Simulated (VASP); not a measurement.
The system is HfSb2.

```
Hf Sb
1.0
     4.12328    0.00000    0.00000
     0.00000    4.12328    0.00000
     0.00000    0.00000    8.53367
Hf Sb
2 4
Direct
  0.50000 0.00000 0.26532
  0.00000 0.50000 0.73468
  0.50000 0.50000 0.00000
  0.00000 0.00000 0.00000
  0.50000 0.00000 0.61812
  0.00000 0.50000 0.38188
```

The cell comes from a database or a generator and needn't be the stable form of this composition.

```yaml
Program: VASP 6.6.1
Task: relaxation of cell and atoms
Functional: SCAN
Potentials_or_basis: VASP PAW PBE potentials, release 64 (Hf_pv, Sb)
Cutoff: 600 eV
k_mesh: 7 × 7 × 3
Occupations: gaussian, width 0.05 eV
Spin: no spin polarisation
```

At the start: pressure -1.7 GPa; volume 24.18 Å³/atom.

Where does the relaxation end?

Over 13 steps the energy falls by 2.9 meV/atom and the volume is 23.72 Å³/atom (-1.9 %); space group P4/nmm (No. 129, to 0.05 Å).

Step by step:
| step | energy change (eV) | largest force (eV/Å) | pressure (GPa) | volume (Å³) |
| --- | --- | --- | --- | --- |
| 1 | 0.0000 | 0.0635 | -1.75 | 145.08 |
| 2 | -0.0005 | 0.0853 | 1.94 | 139.61 |
| 3 | -0.0162 | 0.0737 | 0.05 | 142.27 |
| 4 | -0.0162 | 0.0734 | 0.02 | 142.33 |
| 5 | -0.0167 | 0.0541 | 0.00 | 142.35 |
| 6 | -0.0170 | 0.0366 | -0.01 | 142.36 |
| 7 | -0.0170 | 0.0301 | -0.02 | 142.37 |
| 8 | -0.0171 | 0.0120 | 0.02 | 142.31 |
| 9 | -0.0172 | 0.0113 | 0.02 | 142.30 |
| 10 | -0.0172 | 0.0055 | -0.03 | 142.38 |
| 11 | -0.0172 | 0.0068 | -0.03 | 142.36 |
| 12 | -0.0172 | 0.0079 | -0.02 | 142.35 |
| 13 | -0.0172 | 0.0004 | 0.00 | 142.34 |

Final structure:
```xyz
6
Lattice="4.1034 0.0000 0.0000 0.0000 4.1034 0.0000 0.0000 0.0000 8.4534" Properties=species:S:1:pos:R:3 pbc="T T T"
Hf    2.0517    0.0000    2.2435
Hf    0.0000    2.0517    6.2099
Sb    2.0517    2.0517    8.4534
Sb    0.0000    4.1034    8.4534
Sb    2.0517    0.0000    5.2379
Sb    0.0000    2.0517    3.2155
```

Caveat: the PAW data sets were made with another functional, which shifts forces and pressure a little.

Run time: the SCAN cell relaxation behind this (6 atoms in its input) took 21 min (wall time) on one MPI rank of Intel Xeon 6975P-C (Granite Rapids). Launch command: `mpirun -np 1 vasp_std > vasp.out`. The host was shared with other jobs, which can slow a run.
